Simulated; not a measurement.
# HfPRu (P-62m): band structure with r2SCAN

Aim: the band structure of HfPRu with r2SCAN.

Everything below comes from runs of the program. Logs are shortened: lines on timing, memory, paths and dates and some standing lists are left out, and cuts for length are marked.

### Step 1. The crystal as given

It takes space group P-62m (No. 189, hexagonal). The conventional cell has a = 6.398 Å, b = 6.398 Å, c = 3.767 Å, α = 90.00°, β = 90.00°, γ = 120.00°. Hf (site symmetry m2m) has 5 P at 2.66 to 2.69 Å and 6 Ru at 2.86 to 2.99 Å as nearest neighbours. Ru (site symmetry m2m) has 4 P at 2.46 Å and 2 Ru at 2.73 Å as nearest neighbours. P (site symmetry -62m) is surrounded by 6 Ru at 2.46 Å and 3 Hf at 2.66 Å. P (site symmetry -6) is surrounded by 3 Ru at 2.46 Å and 6 Hf at 2.69 Å.

The cell comes from a database or a generator and needn't be the stable form of this composition.

### Step 2. Band structure, r2SCAN

The input, input.yaml:

```yaml
crystal:
  lattice:
    - [6.3982067545, 0.0, 0.0]
    - [-3.1991033773, 5.5410095881, 0.0]
    - [0.0, 0.0, 3.76748512]
  atoms:
    - { symbol: Hf, position: [0.58351356, 0.0, 0.5] }
    - { symbol: Hf, position: [0.41648644, 0.41648644, 0.5] }
    - { symbol: Hf, position: [0.0, 0.58351356, 0.5] }
    - { symbol: Ru, position: [0.0, 0.2464013, 0.0] }
    - { symbol: Ru, position: [0.7535987, 0.7535987, 0.0] }
    - { symbol: Ru, position: [0.2464013, 0.0, 0.0] }
    - { symbol: P, position: [0.0, 0.0, 0.5] }
    - { symbol: P, position: [0.3333333333, 0.6666666667, 0.0] }
    - { symbol: P, position: [0.6666666667, 0.3333333333, 0.0] }
hamiltonian:
  xc: r2scan
  pseudopotentials: { kind: paw }
kpoints:
  mp_grid: { grid: [5, 5, 7] }
  band_path:
    path:
      - [[0.0, 0.0, 0.0], [0.5, 0.0, 0.0], [0.3333333333, 0.3333333333, 0.0], [0.0, 0.0, 0.0], [0.0, 0.0, 0.5], [0.5, 0.0, 0.5], [0.3333333333, 0.3333333333, 0.5], [0.0, 0.0, 0.5]]
      - [[0.5, 0.0, 0.5], [0.5, 0.0, 0.0]]
      - [[0.3333333333, 0.3333333333, 0.0], [0.3333333333, 0.3333333333, 0.5]]
    npoints: 10
scf:
  occupations: { method: fermi_dirac, width: 0.05 }
  n_extra_bands: 22
output:
  forces: true
  stress: true
  eigenvalues: true
  fatbands: true
```

Potentials or basis: built-in PAW.

Launch:

```
dft run input.yaml --threads 4 --pin off --max-ram 11264MiB --backend cpu --events-out ev --progress --plain --runs-dir out
```

Log:

```text
Warning: RAYON_NUM_THREADS=4 ignored (pool sized by the plan → 4); use --threads N
scf.n_extra_bands = 22 over 71 filled bands (N_el = 141.0): the run solves 93 bands
Engine: dft, aarch64-unknown-linux-gnu
Pseudopotentials: kind: paw
Pseudopotential: Hf, paw, valence charge 26, recommended cutoff 500 eV (meta_gga), Hf.paw
Pseudopotential: Ru, paw, valence charge 16, recommended cutoff 500 eV (meta_gga), Ru.paw
Pseudopotential: P, paw, valence charge 5, recommended cutoff 500 eV (meta_gga), P.paw
Functional definition: r2SCAN
  parameter k0 = 0.174
  parameter k1 = 0.065
  parameter a1 = 4.9479
  exchange = r2scan_x(k0 = k0, k1 = k1, a1 = a1)
  correlation = r2scan_c
Crystal: 9 atoms, lattice volume = 133.567 Å³
Basis set: ecut = 500 eV, 3391 PW (Γ), exchange–correlation on 192×192×120 points (64 copies of the dense FFT grid, shifted against one another)
Bands: 93, of which v1, the nominal top of the filled ones, is band 71 counted from 1 (70 counted from 0)
Symmetry: 12 space group operations
Space group: P-62m (ITA 189), of the structure as read, at distance tolerance 5.1e-5 Å
k-points: 20 of 175 (time reversal used)
Non-local potential: Hf, projectors of the file, l = 0: 3, l = 1: 2, l = 2: 2, l = 3: 3
Non-local potential: Ru, projectors of the file, l = 0: 3, l = 1: 2, l = 2: 2, l = 3: 1
Non-local potential: P, projectors of the file, l = 0: 2, l = 1: 2, l = 2: 2
PAW form: soft (Blöchl's): semilocal exchange-correlation on the pseudo side does not see the compensation charge
PAW frozen core: Hf, regenerated for the run's functional (the file was generated under x = pbe(κ = 0.804, μ = 0.2195149727645171), c = pbe(β = 0.06672455060314922))
PAW frozen core: Ru, regenerated for the run's functional (the file was generated under x = pbe(κ = 0.804, μ = 0.2195149727645171), c = pbe(β = 0.06672455060314922))
PAW frozen core: P, regenerated for the run's functional (the file was generated under x = pbe(κ = 0.804, μ = 0.2195149727645171), c = pbe(β = 0.06672455060314922))
PAW one-centre angular grid: Hf, 974 points (default); XC on 160 Gauss nodes
PAW one-centre angular grid: Ru, 590 points (default); XC on 160 Gauss nodes
PAW one-centre angular grid: P, 302 points (default); XC on 160 Gauss nodes
Initial density: superposition of atomic densities (neutral atoms: chi_scale 0, normalization atom), corrected by the library's trained network
Initial wavefunctions: pseudopotential atomic-orbital guess
Functional: x = r2scan, c = r2scan; τ floored in thin density (d = 2e-4 eV/Å³)
SCF iter   1: F=—  HF=-67158.989565 eV  |F-HF|=—  |Δ(HF+E_count)|=         —  Δρ=9.55e-3  dr2=9.75e-2  dr2_τ=1.63e-1  ethr=1.77e-3  ⟨swp⟩=6.0  Hψ=6712  notcnv=0  defer=19
preconditioner: auto → Kerker (q_TF=auto, 2.753 Å⁻¹)  [metal: Δε(μ)=0.020 eV  Ē_g=16.531 eV  σ=0.050 eV  W_gap=0.10  n_scr=44 (ndim 8)  ℏωp=33.9 eV  f_vac=0.000  D(μ)=6.52/eV (n_scr^D=56)]
SCF iter   2: F=—  HF=-67159.101995 eV  |F-HF|=—  |Δ(HF+E_count)|=   1.12e-1  Δρ=5.47e-3  dr2=3.81e-2  dr2_τ=3.43e-3  ethr=6.91e-5  ⟨swp⟩=2.0  Hψ=3675  notcnv=0  defer=265
SCF iter   3: F=—  HF=-67159.101301 eV  |F-HF|=—  |Δ(HF+E_count)|=   6.94e-4  Δρ=3.48e-3  dr2=1.04e-2  dr2_τ=1.11e-3  ethr=2.70e-5  ⟨swp⟩=2.0  Hψ=2475  notcnv=0  defer=265
SCF iter   4: F=—  HF=-67159.103639 eV  |F-HF|=—  |Δ(HF+E_count)|=   2.34e-3  Δρ=1.90e-3  dr2=7.94e-3  dr2_τ=3.43e-4  ethr=7.41e-6  ⟨swp⟩=3.0  Hψ=3100  notcnv=0  defer=265
SCF iter   5: F=—  HF=-67159.103610 eV  |F-HF|=—  |Δ(HF+E_count)|=   2.90e-5  Δρ=4.12e-4  dr2=3.38e-4  dr2_τ=2.09e-5  ethr=5.63e-6  ⟨swp⟩=2.0  Hψ=1893  notcnv=0  defer=265
SCF iter   6: F=—  HF=-67159.103715 eV  |F-HF|=—  |Δ(HF+E_count)|=   1.05e-4  Δρ=1.52e-4  dr2=4.71e-5  dr2_τ=1.20e-6  ethr=2.40e-7  ⟨swp⟩=2.0  Hψ=2033  notcnv=0  defer=265
SCF iter   7: F=—  HF=-67159.103721 eV  |F-HF|=—  |Δ(HF+E_count)|=   6.17e-6  Δρ=3.14e-5  dr2=1.74e-6  dr2_τ=9.15e-8  ethr=3.34e-8  ⟨swp⟩=2.0  Hψ=2467  notcnv=0  defer=265
SCF iter   8: F=—  HF=-67159.103723 eV  |F-HF|=—  |Δ(HF+E_count)|=   1.37e-6  Δρ=9.58e-6  dr2=1.66e-7  dr2_τ=7.08e-9  ethr=1.24e-9  ⟨swp⟩=2.0  Hψ=2611  notcnv=0  defer=265
SCF iter   9: F=-67159.103723 eV  HF=-67159.103723 eV  |F-HF|=2.33e-10  |Δ(HF+E_count)|=   1.13e-7  Δρ=2.17e-6  dr2=7.25e-9  dr2_τ=9.73e-10  ethr=7.09e-11  ⟨swp⟩=9.2  Hψ=8311  notcnv=0
SCF 1 converged in 9 iterations: F = -67159.103723 eV  dr2 = 7.25e-9
NSCF: frozen V_eff on 93 k-points
SCF converged after 9 iterations
Free energy (F): -67159.103723 eV
Harris-Foulkes:  -67159.103723 eV  (|F-HF|=2.33e-10)
Internal energy: -67159.052494 eV  (E = F + TS)
E sigma→0 (E₀):  -67159.078109 eV
Entropy (-TS):   -0.051229 eV (-5.692 meV/atom)
Fermi energy:    21.306410 eV
--- Per-component energies (eV) ---
  E_band       = 28.717901
  E_kinetic    = 3051.223743
  E_local      = -20033.082020  (includes V_loc(G=0)·N_el)
  E_nonlocal   = -2618.386849
  E_hartree    = 8928.474170
  E_xc         = -1589.527151
  E_vxc        = -1893.971773  (∫ρ·V_xc dr)
  E_paw        = -33020.848586  (= ΣΔE_a)
  E_vpaw       = 3556.205597  (= ΣTr[D̂ρ^β])
  E_aug_tail   = 0.000277  (compensation charges beyond the density's cutoff)
  E_vtau       = 109.779200  (kinetic-family band-sum trace: ∫τ·v_τ [+ j·A + Jᵃ·Aᵃ] dr)
  E_ewald      = -21876.665250
  E_core_change = -0.240828  (= ΣΔE_core)
  E_smearing   = -0.051229  (= −TS)
  E_closure    = 0.000000  (closes the sum)
  Σ components = -67159.103723   (vs F -67159.103723, Δ=0.00e0)
--- Forces (eV/Å), atoms counted from 1 ---
  atom   1  Hf     0.00936913     0.00000000     0.00000000
  atom   2  Hf    -0.00468456    -0.00811390     0.00000000
  atom   3  Hf    -0.00468456     0.00811390     0.00000000
  atom   4  Ru     0.00272315    -0.00471663     0.00000000
  atom   5  Ru     0.00272315     0.00471663     0.00000000
  atom   6  Ru    -0.00544630    -0.00000000     0.00000000
  atom   7  P      0.00000000     0.00000000     0.00000000
  atom   8  P     -0.00000000     0.00000000     0.00000000
  atom   9  P     -0.00000000    -0.00000000     0.00000000
  max |Σ_I F_I| component: 7.89e-17 eV/Å
--- Stress (GPa, compression-positive) ---
        0.550353      -0.000000       0.000000
       -0.000000       0.550353       0.000000
        0.000000       0.000000       0.947893
  P = ⅓ Tr σ = 0.6829 GPa (6.829 kbar)
--- Band table (eV; the first three rows and the last of 20) ---
  k-point 0: bands = ["-53.5876", "-53.5465", "-53.5465", "-42.7480", "-42.7310", "-42.7310", "-23.2159", "-22.9829", "-22.9829", "-22.8069", "-22.8069", "-22.7652", "-22.7242", "-22.6724", "-22.6724", "-11.0421", "-10.8709", "-10.8709", "-10.8292", "-10.7853", "-10.7853", "-10.7132", "-10.6571", "-10.6571", "7.1915", "8.6595", "8.7266", "8.8010", "8.8042", "8.8042", "8.8219", "8.8219", "8.8257", "8.8257", "8.8373", "8.8373", "8.8393", "8.8401", "8.8410", "8.8410", "8.8423", "8.8423", "8.8456", "8.8456", "8.8472", "8.8493", "8.8712", "9.5509", "14.2614", "14.2614", "14.7744", "15.0689", "15.0689", "15.8469", "16.3327", "16.5840", "16.5840", "17.4448", "17.4448", "18.0526", "18.1827", "18.1827", "18.5105", "18.8050", "18.8050", "19.0048", "19.0048", "20.7633", "21.2595", "21.2635", "21.2635", "21.7304", "22.3478", "22.3478", "22.3826", "23.0256", "23.0256", "23.9710", "24.5085", "24.5085", "24.8002", "25.0262", "25.1705", "25.1705", "25.2332", "27.0624", "27.0899", "27.0899", "28.3037", "28.6937", "28.6937", "30.1034", "30.8673"]
  k-point 1: bands = ["-53.5875", "-53.5464", "-53.5464", "-42.7477", "-42.7306", "-42.7306", "-23.2152", "-22.9832", "-22.9832", "-22.8064", "-22.8064", "-22.7648", "-22.7277", "-22.6764", "-22.6764", "-11.0389", "-10.8675", "-10.8675", "-10.8516", "-10.8006", "-10.8006", "-10.7132", "-10.6560", "-10.6560", "7.4076", "8.6620", "8.7248", "8.8074", "8.8074", "8.8125", "8.8204", "8.8204", "8.8271", "8.8271", "8.8365", "8.8365", "8.8372", "8.8393", "8.8393", "8.8426", "8.8430", "8.8430", "8.8464", "8.8464", "8.8472", "8.8538", "8.9234", "9.4636", "14.4800", "14.4800", "14.7050", "15.2044", "15.2044", "15.9111", "15.9329", "16.4253", "16.4253", "17.4352", "17.4352", "17.7645", "17.7736", "17.7736", "18.4817", "18.7719", "18.7719", "19.6061", "19.6061", "20.8646", "21.1517", "21.3603", "21.3603", "21.8446", "22.1565", "22.1565", "22.7575", "23.1144", "23.1144", "23.3462", "24.0283", "24.0283", "24.5300", "25.2485", "25.5070", "25.5070", "26.5896", "27.0085", "27.4032", "27.4032", "28.6064", "28.6064", "29.4214", "29.9125", "29.9125"]
  k-point 2: bands = ["-53.5871", "-53.5462", "-53.5462", "-42.7470", "-42.7296", "-42.7296", "-23.2138", "-22.9840", "-22.9840", "-22.8052", "-22.8052", "-22.7638", "-22.7354", "-22.6853", "-22.6853", "-11.0316", "-10.9015", "-10.8599", "-10.8599", "-10.8346", "-10.8346", "-10.7131", "-10.6535", "-10.6535", "7.9593", "8.6701", "8.7143", "8.8146", "8.8146", "8.8161", "8.8173", "8.8173", "8.8278", "8.8300", "8.8300", "8.8338", "8.8338", "8.8377", "8.8377", "8.8440", "8.8440", "8.8462", "8.8471", "8.8481", "8.8481", "8.8771", "9.0695", "9.2763", "14.4648", "14.9107", "15.0008", "15.0008", "15.4171", "15.4171", "16.0478", "16.0478", "16.0504", "17.5319", "17.5319", "17.6118", "17.6875", "17.6875", "18.6129", "18.8590", "18.8590", "19.8554", "19.8554", "20.3456", "20.9940", "21.1747", "21.1747", "21.9096", "22.3409", "22.3409", "22.6271", "23.0846", "23.0846", "23.5516", "23.5516", "23.6351", "25.6259", "25.9734", "26.2974", "26.2974", "26.6494", "26.6494", "26.8530", "28.1148", "28.6112", "28.6112", "30.0970", "30.4366", "30.4366"]
  k-point 19: bands = ["-53.5868", "-53.5460", "-53.5460", "-42.7395", "-42.7359", "-42.7290", "-23.2110", "-22.9836", "-22.9810", "-22.8103", "-22.8079", "-22.7600", "-22.7454", "-22.6910", "-22.6900", "-10.9381", "-10.9053", "-10.8912", "-10.8783", "-10.8680", "-10.7946", "-10.7343", "-10.7286", "-10.6798", "8.5880", "8.6341", "8.6416", "8.8124", "8.8142", "8.8183", "8.8196", "8.8217", "8.8223", "8.8260", "8.8272", "8.8286", "8.8349", "8.8388", "8.8396", "8.8403", "8.8429", "8.8444", "8.8480", "8.8623", "8.8625", "9.0285", "9.1599", "9.1909", "13.6400", "14.0850", "14.3896", "15.5241", "15.6101", "15.8703", "16.0133", "16.2567", "16.2669", "17.7740", "18.1361", "18.1572", "18.2602", "18.2980", "18.5700", "18.6439", "18.9977", "19.0972", "19.4506", "19.6490", "19.6847", "20.3800", "20.3995", "21.9401", "22.7081", "23.4802", "23.6429", "23.7514", "23.9535", "24.0697", "24.8024", "24.8095", "25.1624", "25.7686", "25.8683", "26.1216", "26.5608", "26.9030", "27.3448", "27.7943", "28.0666", "28.2709", "28.5536", "28.9383", "29.6415"]
```

Run time: 80 s. Hardware: 4 threads of Arm Neoverse V1, shared host; peak memory 1.4 GiB.

What came out:

* Free energy: -67159.1037 eV
* Pressure: 0.7 GPa
* Largest force: 0.009 eV/Å
* Band gap on the k mesh: none (metal or under the smearing width)

Forces on the atoms (eV/Å):
```
Hf   0.009  0.000  0.000
Hf  -0.005 -0.008  0.000
Hf  -0.005  0.008  0.000
Ru   0.003 -0.005  0.000
Ru   0.003  0.005  0.000
Ru  -0.005  0.000  0.000
P    0.000  0.000  0.000
P    0.000  0.000  0.000
P    0.000  0.000  0.000
```

Stress tensor (GPa, compression positive):
```
0.55 0.00 0.00
0.00 0.55 0.00
0.00 0.00 0.95
```

Levels at the corners of the path, in eV from the Fermi level:
| point | band 67 | band 68 | band 69 | band 70 | band 71 | band 72 | band 73 | band 74 | band 75 | band 76 |
| --- | --- | --- | --- | --- | --- | --- | --- | --- | --- | --- |
| Γ | -2.30 | -0.54 | -0.05 | -0.04 | -0.04 | 0.42 | 1.04 | 1.04 | 1.08 | 1.72 |
| M | -1.56 | -1.41 | -0.60 | -0.54 | -0.12 | -0.09 | 1.10 | 1.19 | 1.77 | 1.87 |
| K | -1.11 | -1.11 | -0.84 | -0.84 | -0.62 | 0.57 | 0.82 | 0.82 | 1.18 | 2.53 |
| Γ | -2.30 | -0.54 | -0.05 | -0.04 | -0.04 | 0.42 | 1.04 | 1.04 | 1.08 | 1.72 |
| A | -1.62 | -1.62 | -1.29 | -0.89 | -0.89 | 0.63 | 1.48 | 1.48 | 1.63 | 1.63 |
| L | -1.74 | -1.72 | -1.61 | -1.23 | -1.13 | 0.60 | 1.29 | 2.31 | 2.40 | 2.56 |
| H | -1.69 | -1.69 | -1.69 | -1.19 | -1.19 | 0.64 | 1.51 | 2.45 | 2.45 | 2.66 |
| A | -1.62 | -1.62 | -1.29 | -0.89 | -0.89 | 0.63 | 1.48 | 1.48 | 1.63 | 1.63 |
| L | -1.74 | -1.72 | -1.61 | -1.23 | -1.13 | 0.60 | 1.29 | 2.31 | 2.40 | 2.56 |
| M | -1.56 | -1.41 | -0.60 | -0.54 | -0.12 | -0.09 | 1.10 | 1.19 | 1.77 | 1.87 |
| K | -1.11 | -1.11 | -0.84 | -0.84 | -0.62 | 0.57 | 0.82 | 0.82 | 1.18 | 2.53 |
| H | -1.69 | -1.69 | -1.69 | -1.19 | -1.19 | 0.64 | 1.51 | 2.45 | 2.45 | 2.66 |

Caveat: spin-orbit coupling is left out, which moves the levels of the heavy elements; the PAW data sets come from PBE, with cores solved anew for the run's functional, which leaves a small shift of forces and pressure.
